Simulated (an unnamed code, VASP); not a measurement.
## AlN: VASP beside the unnamed code

```
Al N
1.0
     3.64570    0.00000    0.00000
    -1.82285    3.15727    0.00000
     0.00000    0.00000    5.99159
Al N
2 2
Direct
  0.33333 0.66667 0.00068
  0.66667 0.33333 0.50068
  0.33333 0.66667 0.37532
  0.66667 0.33333 0.87532
```

Alike in both runs: task single point; functional PBEsol; k mesh 6 × 6 × 4; occupations gaussian, width 0.1 eV; no spin polarisation.

|  | VASP | unnamed code |
| --- | --- | --- |
| version | VASP 6.6.1 | unnamed code |
| potentials or method | VASP PAW PBE potentials, release 64 (Al, N) | scalar-relativistic, plane waves, PAW |
| plane-wave cutoff (eV) | 520 | 420 |
| valence electrons in the cell | 16 | 16 |

The unnamed code gave:

- gap on the k mesh at the Fermi level (eV): 0.50
- least direct gap on the mesh (eV): 0.50
- pressure (GPa): -36.2
- largest component of the traceless stress (GPa): 1.09
- rms of the force components (eV/Å): 0.092

**Question.** Which values does VASP return?

**Answer.** gap on the k mesh at the Fermi level (eV): 0.50; least direct gap on the mesh (eV): 0.50; pressure (GPa): -36.2; largest component of the traceless stress (GPa): 1.10; rms of the force components (eV/Å): 0.092.

Atom by atom the forces differ by 0.000 eV/Å (rms over components).

Caveats: the cell as given lies far from equilibrium; so large a pressure means that the cell lies far from this level's equilibrium, or that cutoff or potentials fall short (VASP); the potentials were made for another functional, which shifts forces and pressure (VASP).

Time and hardware:

- unnamed code: 3.1 s of wall time on 1 thread (processor not recorded), started by `dft run input.yaml --threads 1 --pin off --max-ram 1331MiB --backend cpu --events-out ev --progress --plain --runs-dir out`.

Each run was timed once on a host shared with other jobs, which can slow it. A time includes anything else that the run computed. The unnamed code was a development build. These times show the scale of the cost.
